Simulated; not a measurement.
LaRhSi3

Level of theory: DFT, PBE with spin–orbit coupling, two-component spinors; plane waves to 420 eV with PAW datasets, 10×10×10 k-mesh, Gaussian smearing of 0.05 eV; PAW files: the program's generated set soft_2.

```
La Rh Si
1.0
    -2.14298    2.14298    4.93825
     2.14298   -2.14298    4.93825
     2.14298    2.14298   -4.93825
La Rh Si
1 1 3
Direct
  0.99998 0.99998 0.00000
  0.65425 0.65425 0.00000
  0.41119 0.41119 0.00000
  0.26229 0.76229 0.50000
  0.76229 0.26229 0.50000
```

The chain of runs began from a structure of the Materials Project database, expanded in volume; all values here are this work's own. Such entries can be computed or ordered models and not known phases.

The pressure at this geometry is 0.0 GPa.

Which orbitals carry the states at the Fermi level, and how many states are there?

Within 0.1 eV of it: Si 3p 44 %, Rh 4d 19 %, La 5d 19 % (shares among the projected shells). The density of states at the Fermi level is about 1.8 states/eV per cell, averaged over 0.3 eV.

Density of states (tetrahedra, averaged over 0.5 eV; states/eV per cell of 5 atoms; energy in eV from the Fermi level; projections on Löwdin-orthogonalised atomic orbitals, summed over sites):

| E | total | Rh 4d | Si 3p | La 5d | Si 3s | La 4f j=5/2 |
| --- | --- | --- | --- | --- | --- | --- |
| -5.60 | 0.10 | 0.02 | 0.06 | 0.01 | 0.00 | 0.00 |
| -5.10 | 1.81 | 0.50 | 0.99 | 0.10 | 0.06 | 0.00 |
| -4.60 | 3.71 | 1.53 | 1.68 | 0.21 | 0.08 | 0.01 |
| -4.10 | 4.70 | 2.44 | 1.68 | 0.26 | 0.10 | 0.01 |
| -3.60 | 4.23 | 2.30 | 1.32 | 0.27 | 0.07 | 0.01 |
| -3.10 | 3.69 | 2.40 | 0.83 | 0.21 | 0.10 | 0.01 |
| -2.60 | 5.09 | 2.78 | 1.33 | 0.52 | 0.21 | 0.02 |
| -2.10 | 3.81 | 1.49 | 1.48 | 0.46 | 0.13 | 0.02 |
| -1.60 | 3.27 | 1.04 | 1.28 | 0.57 | 0.14 | 0.03 |
| -1.10 | 2.67 | 0.61 | 1.07 | 0.57 | 0.19 | 0.03 |
| -0.60 | 1.77 | 0.39 | 0.69 | 0.31 | 0.16 | 0.04 |
| -0.10 | 1.72 | 0.31 | 0.72 | 0.30 | 0.14 | 0.05 |
| 0.40 | 1.68 | 0.26 | 0.66 | 0.34 | 0.12 | 0.08 |
| 0.90 | 1.78 | 0.16 | 0.56 | 0.47 | 0.12 | 0.14 |
| 1.40 | 2.76 | 0.24 | 0.57 | 0.78 | 0.20 | 0.40 |
| 1.90 | 8.12 | 0.47 | 0.91 | 1.32 | 0.27 | 3.26 |

Wall time of the runs with 5 atoms in the input: PBE single point, 50 s; PBE single point with spin-orbit coupling, 76 s. They ran on 4 threads of Arm Neoverse V2. Launch command: `dft run input.yaml --threads 4 --pin off --max-ram 7168MiB --backend cpu --events-out ev --progress --plain --runs-dir out`. This isn't a like-for-like benchmark. The hosts were shared, so the times are rough. The program was a development build.
